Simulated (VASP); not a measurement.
CuPt, 2 atoms in the cell. The structure is trigonal, space group R-3m (No. 166). The conventional cell has a = 2.688 Å, b = 2.688 Å, c = 12.631 Å, α = 90.00°, β = 90.00°, γ = 120.00°. Cu (site symmetry -3m) has 6 Pt at 2.62 Å and 6 Cu at 2.69 Å as nearest neighbours. Around Pt (site symmetry -3m) lie 6 Cu at 2.62 Å and 6 Pt at 2.69 Å. The cell comes from a database or a generator and needn't be the stable form of this composition.

| Item | Value |
| --- | --- |
| Program | VASP 6.6.1 |
| Task | single point |
| Functional | PBE |
| Potentials or basis | VASP PAW PBE potentials, release 64 (Cu, Pt) |
| Cutoff | 520 eV |
| k mesh | 18 × 18 × 18 |
| Occupations | gaussian, width 0.1 eV |
| Spin | no spin polarisation |
| Dipole correction | no |
| Further INCAR settings | ALGO = Fast; EDIFF = 1e-06; NBANDS = 18 |

Potentials or basis: VASP PAW PBE potentials, release 64 (Cu, Pt).

The run is started by

```sh
$ cat potpaw_PBE.64/Cu/POTCAR potpaw_PBE.64/Pt/POTCAR > POTCAR
$ mpirun -np 1 vasp_std > vasp.out
```

Hardware: 1 thread of Intel(R) Xeon(R) Platinum 8375C CPU @ 2.90GHz (Ice Lake), on a shared host.

Task: Estimate the wall time of this run.

Result: Run time: 9.6 min on 1 thread of Intel(R) Xeon(R) Platinum 8375C CPU @ 2.90GHz (Ice Lake), with other jobs on the host, peak memory 0.46 GiB. Counts: scf iterations 19, k points 580.
